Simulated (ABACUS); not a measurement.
The system is NaCl.

```xyz
2
Lattice="0.0000 2.7941 2.7941 2.7941 0.0000 2.7941 2.7941 2.7941 0.0000" Properties=species:S:1:pos:R:3 pbc="T T T"
Cl    2.7941    2.7941    2.7941
Na    0.0000    0.0000    0.0000
```

The cell is a database's computed one.

```yaml
Program: ABACUS 3.10.1
Task: relaxation of cell and atoms
Functional: OLYP
Potentials_or_basis: GBRV ultrasoft 1.5 PBE
Cutoff: 544 eV
Density_cutoff: 4354 eV
Basis: plane waves
k_mesh: 6 × 6 × 6
Occupations: fermi-dirac, width 0.05 eV
Spin: no spin polarisation
```

At the start: pressure 4.6 GPa; volume 21.81 Å³/atom.

Question: How do energy, volume and symmetry change on relaxing?

Answer: Over 4 steps the energy falls by 52.5 meV/atom and the volume is 25.97 Å³/atom (+19.0 %); space group Fm-3m (No. 225, to 0.05 Å).

Step by step:
| step | energy change (eV) | largest force (eV/Å) | pressure (GPa) | volume (Å³) |
| --- | --- | --- | --- | --- |
| 1 | 0.0000 | 0.0000 | 4.57 | 43.63 |
| 2 | -0.0159 | 0.0000 | 4.11 | 44.21 |
| 3 | -0.1025 | 0.0000 | 0.54 | 50.70 |
| 4 | -0.1051 | 0.0000 | 0.09 | 51.93 |

Final structure:
```
Cl Na
1.0
     0.00000    2.96119    2.96119
     2.96119    0.00000    2.96119
     2.96119    2.96119    0.00000
Cl Na
1 1
Direct
  0.50000 0.50000 0.50000
  0.00000 0.00000 0.00000
```

Caveat: the volume moved by over 15 %; the potentials were made for another functional, which shifts forces and pressure.

Timing: the OLYP cell relaxation behind this (2 atoms in its input) took 87 s of wall time on 4 MPI ranks of Intel Xeon Platinum 8259CL (Skylake/Cascade Lake). The host was shared with other jobs.
